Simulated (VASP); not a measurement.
# HgS (F-43m) in VASP: a series of runs, part 2 of 2

VASP 6.6.1. Earlier steps stand in the parts before.

## Step 3: Band structure, PBE

The input, INCAR:

```
  PREC = Accurate
  ENCUT = 600
  EDIFF = 1E-7
  ISMEAR = -1
  SIGMA = 0.05
  LREAL = False
  LASPH = True
  NELM = 60
  ALGO = Normal
  ISIF = 2
  LWAVE = False
  LCHARG = False
  GGA = PE
```

The input, KPOINTS:

```
regular mesh
0
Gamma
  8 8 8
```

The input, POSCAR:

```
HgS
1.0
    0.0000000000      2.9258500000      2.9258500000
    2.9258500000      0.0000000000      2.9258500000
    2.9258500000      2.9258500000      0.0000000000
Hg S
1 1
Direct
    0.0000000000      0.0000000000      0.0000000000
    0.7500000000      0.7500000000      0.7500000000
```

The input, KPOINTS_OPT:

```
path GXWKGLUWLK,UX
20
line-mode
reciprocal
 0.0000000000  0.0000000000  0.0000000000  G
 0.5000000000  0.0000000000  0.5000000000  X

 0.5000000000  0.0000000000  0.5000000000  X
 0.5000000000  0.2500000000  0.7500000000  W

 0.5000000000  0.2500000000  0.7500000000  W
 0.3750000000  0.3750000000  0.7500000000  K

 0.3750000000  0.3750000000  0.7500000000  K
 0.0000000000  0.0000000000  0.0000000000  G

 0.0000000000  0.0000000000  0.0000000000  G
 0.5000000000  0.5000000000  0.5000000000  L

 0.5000000000  0.5000000000  0.5000000000  L
 0.6250000000  0.2500000000  0.6250000000  U

 0.6250000000  0.2500000000  0.6250000000  U
 0.5000000000  0.2500000000  0.7500000000  W

 0.5000000000  0.2500000000  0.7500000000  W
 0.5000000000  0.5000000000  0.5000000000  L

 0.5000000000  0.5000000000  0.5000000000  L
 0.3750000000  0.3750000000  0.7500000000  K

 0.6250000000  0.2500000000  0.6250000000  U
 0.5000000000  0.0000000000  0.5000000000  X
```

Potentials or basis: VASP PAW PBE potentials, release 64 (Hg_sv_GW, S_GW).

The run is started by

```
> cat potpaw_PBE.64/Hg_sv_GW/POTCAR potpaw_PBE.64/S_GW/POTCAR > POTCAR
> mpirun -np 1 vasp_std > vasp.out
```

OUTCAR:

```text
PREC = Accurate
   ENCUT = 600
   EDIFF = 1E-7
   ISMEAR = -1
   LREAL = False
   LASPH = True
   NELM = 60
   ISIF = 2
   GGA = PE

 ion  position               nearest neighbor table
   1  0.000  0.000  0.000-   2 2.53   2 2.53   2 2.53   2 2.53
   2  0.750  0.750  0.750-   1 2.53   1 2.53   1 2.53   1 2.53

  LATTYP: Found a face centered cubic cell.
 ALAT       =     5.8517000000

  Lattice vectors:

 A1 = (   0.0000000000,   2.9258500000,   2.9258500000)
[... 666 lines left out ...]

------------------------ aborting loop because EDIFF is reached ----------------------------------------

  FORCE on cell =-STRESS in cart. coord.  units (eV):
  Direction    XX          YY          ZZ          XY          YZ          ZX
  --------------------------------------------------------------------------------------
  -------------------------------------------------------------------------------------
  Total        1.3497212      1.3497212      1.3497212     -0.0000000      0.0000000     -0.0000000
  in kB       43.1686507     43.1686507     43.1686507     -0.0000000      0.0000000     -0.0000000
  external PRESSURE =      43.1686507 kB  Pullay stress =       0.0000000 kB

 VOLUME and BASIS-vectors are now :
 -----------------------------------------------------------------------------
  energy-cutoff  :      600.00
  volume of cell :       50.09
      direct lattice vectors                 reciprocal lattice vectors
     0.000000000  2.925850000  2.925850000    -0.170890510  0.170890510  0.170890510
     2.925850000  0.000000000  2.925850000     0.170890510 -0.170890510  0.170890510
     2.925850000  2.925850000  0.000000000     0.170890510  0.170890510 -0.170890510

 POSITION                                       TOTAL-FORCE (eV/Angst)
 -----------------------------------------------------------------------------------
      0.00000      0.00000      0.00000         0.000000      0.000000     -0.000000
      4.38877      4.38877      4.38877        -0.000000     -0.000000      0.000000
 -----------------------------------------------------------------------------------
    total drift:                               -0.000000     -0.000000     -0.000000

  FREE ENERGIE OF THE ION-ELECTRON SYSTEM (eV)
  ---------------------------------------------------
  free  energy   TOTEN  =        -4.5378622635 eV

  energy  without entropy=       -4.5372431653  energy(sigma->0) =       -4.53755271
```

stdout:

```text
POSCAR found type information on POSCAR HgS
 POSCAR found :  2 types and       2 ions
 scaLAPACK will be used
 LDA part: xc-table for (Slater+PW92), standard interpolation
 POSCAR, INCAR and KPOINTS ok, starting setup
 FFT: planning ... GRIDC
 FFT: planning ... GRID_SOFT
 FFT: planning ... GRID
 WAVECAR not read
 entering main loop
 Start KPOINTS_OPT (optional k-point list driver)
k-point batch [1-29\200]
k-point batch [30-58\200]
k-point batch [59-87\200]
k-point batch [88-116\200]
k-point batch [117-145\200]
k-point batch [146-174\200]
k-point batch [175-200\200]
```

Wall time 6.4 min (1 thread of AMD EPYC 7R43 (Zen 3), shared host); peak memory 0.19 GiB.

Results:

```
Free energy             : -4.5379 eV
Pressure                : 4.3 GPa
Band gap along the path : none (metal or under the smearing width)
```

Levels at the corners of the path, in eV from the Fermi level:
```tsv
point	band 11	band 12	band 13	band 14	band 15	band 16
Γ	-0.51	-0.06	-0.06	-0.06	5.95	5.95
X	-4.92	-2.39	-2.39	3.17	3.38	8.45
X	-4.92	-2.39	-2.39	3.17	3.38	8.45
W	-5.21	-2.88	-2.38	3.76	5.25	6.70
W	-5.21	-2.88	-2.38	3.76	5.25	6.70
K	-5.17	-2.93	-1.94	3.28	4.65	8.06
K	-5.17	-2.93	-1.94	3.28	4.65	8.06
Γ	-0.51	-0.06	-0.06	-0.06	5.95	5.95
Γ	-0.51	-0.06	-0.06	-0.06	5.95	5.95
L	-5.58	-1.03	-1.03	1.55	6.69	6.69
L	-5.58	-1.03	-1.03	1.55	6.69	6.69
U	-5.17	-2.93	-1.94	3.28	4.65	8.06
U	-5.17	-2.93	-1.94	3.28	4.65	8.07
W	-5.21	-2.88	-2.38	3.76	5.25	6.70
W	-5.21	-2.88	-2.38	3.76	5.25	6.70
L	-5.58	-1.03	-1.03	1.55	6.69	6.69
L	-5.58	-1.03	-1.03	1.55	6.69	6.69
K	-5.17	-2.93	-1.94	3.28	4.65	8.07
U	-5.17	-2.93	-1.94	3.28	4.65	8.06
X	-4.92	-2.39	-2.39	3.17	3.38	8.45
```

Caveat: spin-orbit coupling is left out, which moves the levels of the heavy elements.

## Step 4: Band structure, PBE

POSCAR is that of step 3.

The input, INCAR.step1:

```
SYSTEM = HgS
PREC = Accurate
ENCUT = 550
EDIFF = 1E-7
ISMEAR = -1
SIGMA = 0.05
LREAL = .FALSE.
LASPH = .TRUE.
NELM = 60
ALGO = Fast
ISIF = 2
LWAVE = .FALSE.
LCHARG = .TRUE.
GGA = PE
NBANDS = 20
```

The input, KPOINTS.step1:

```
regular mesh
0
G
  8 8 8
  0 0 0
```

The input, INCAR.step2:

```
SYSTEM = HgS
PREC = Accurate
ENCUT = 550
EDIFF = 1E-7
ISMEAR = 0
SIGMA = 0.05
LREAL = .FALSE.
LASPH = .TRUE.
NELM = 60
ALGO = Fast
ISIF = 2
LWAVE = .FALSE.
LCHARG = .FALSE.
GGA = PE
NBANDS = 20
ICHARG = 11
```

The input, KPOINTS.step2:

```
path GXWKGLUWLK,UX
10
line-mode
reciprocal
 0.0000000000  0.0000000000  0.0000000000  G
 0.5000000000  0.0000000000  0.5000000000  X

 0.5000000000  0.0000000000  0.5000000000  X
 0.5000000000  0.2500000000  0.7500000000  W

 0.5000000000  0.2500000000  0.7500000000  W
 0.3750000000  0.3750000000  0.7500000000  K

 0.3750000000  0.3750000000  0.7500000000  K
 0.0000000000  0.0000000000  0.0000000000  G

 0.0000000000  0.0000000000  0.0000000000  G
 0.5000000000  0.5000000000  0.5000000000  L

 0.5000000000  0.5000000000  0.5000000000  L
 0.6250000000  0.2500000000  0.6250000000  U

 0.6250000000  0.2500000000  0.6250000000  U
 0.5000000000  0.2500000000  0.7500000000  W

 0.5000000000  0.2500000000  0.7500000000  W
 0.5000000000  0.5000000000  0.5000000000  L

 0.5000000000  0.5000000000  0.5000000000  L
 0.3750000000  0.3750000000  0.7500000000  K

 0.6250000000  0.2500000000  0.6250000000  U
 0.5000000000  0.0000000000  0.5000000000  X
```

The run is started by

```
> cat potpaw_PBE.64/Hg_sv_GW/POTCAR potpaw_PBE.64/S_GW/POTCAR > POTCAR
> cp INCAR.step1 INCAR
> cp KPOINTS.step1 KPOINTS
> mpirun -np 1 vasp_std > vasp.out
> cp INCAR.step2 INCAR
> cp KPOINTS.step2 KPOINTS
> mpirun -np 1 vasp_std > vasp.out
```

It took 6.2 min on 1 thread of AMD EPYC 7R43 (Zen 3), shared host; peak memory 0.23 GiB.

It converged, with:

```yaml
Band_gap_along_the_path: none (metal or under the smearing width)
```

Levels at the corners of the path, in eV from the Fermi level:
```csv
point,band 11,band 12,band 13,band 14,band 15,band 16
Γ,-0.51,-0.06,-0.06,-0.06,5.95,5.95
X,-4.92,-2.39,-2.39,3.17,3.38,8.45
X,-4.92,-2.39,-2.39,3.17,3.38,8.45
W,-5.21,-2.88,-2.38,3.76,5.25,6.70
W,-5.21,-2.88,-2.38,3.76,5.25,6.70
K,-5.17,-2.93,-1.95,3.28,4.65,8.07
K,-5.17,-2.93,-1.95,3.28,4.65,8.07
Γ,-0.51,-0.06,-0.06,-0.06,5.95,5.95
Γ,-0.51,-0.06,-0.06,-0.06,5.95,5.95
L,-5.58,-1.04,-1.04,1.55,6.69,6.69
L,-5.58,-1.04,-1.04,1.55,6.69,6.69
U,-5.17,-2.93,-1.95,3.28,4.65,8.07
U,-5.17,-2.93,-1.95,3.28,4.65,8.07
W,-5.21,-2.88,-2.38,3.76,5.25,6.70
W,-5.21,-2.88,-2.38,3.76,5.25,6.70
L,-5.58,-1.04,-1.04,1.55,6.69,6.69
L,-5.58,-1.04,-1.04,1.55,6.69,6.69
K,-5.17,-2.93,-1.95,3.28,4.65,8.07
U,-5.17,-2.93,-1.95,3.28,4.65,8.07
X,-4.92,-2.39,-2.39,3.17,3.38,8.45
```

Caveat: the log is that of the step along the path at fixed density, whose energy, stress, charges and moments have no meaning; spin-orbit coupling is left out, which moves the levels of the heavy elements.

## Step 5: The reference run

An earlier run on the cell as given: functional PBEsol; potentials or basis VASP PAW PBE potentials, release 64 (Hg, S); cutoff 520 eV; k mesh 8 × 8 × 8; occupations fermi-dirac, width 0.05 eV; no spin polarisation.

* Pressure: 1.2 GPa
* Band gap on the k mesh: none (metal or under the smearing width)

## Step 6: Summary

```tsv
task	level	potentials or basis	cutoff (eV)	ladder	pressure (GPa)
band structure	PBE	VASP PAW PBE potentials, release 64 (Hg, S)	520	-	4.6
band structure	PBE	VASP PAW PBE potentials, release 64 (Hg_sv_GW, S_GW)	600	-	4.3
band structure	PBE	VASP PAW PBE potentials, release 64 (Hg_sv_GW, S_GW)	550	-	-
single point	PBEsol	VASP PAW PBE potentials, release 64 (Hg, S)	520	free	1.2
```

Alike in all rows: no spin polarisation; cell as given; k mesh 8 × 8 × 8; smearing fermi-dirac 0.05 eV.

Caveats: spin-orbit coupling is left out, which moves the levels of the heavy elements (some runs); the PAW data sets were made with another functional, which shifts forces and pressure a little (some runs).

Total energies depend on the potentials used, so only differences within one code and one set of settings carry meaning.
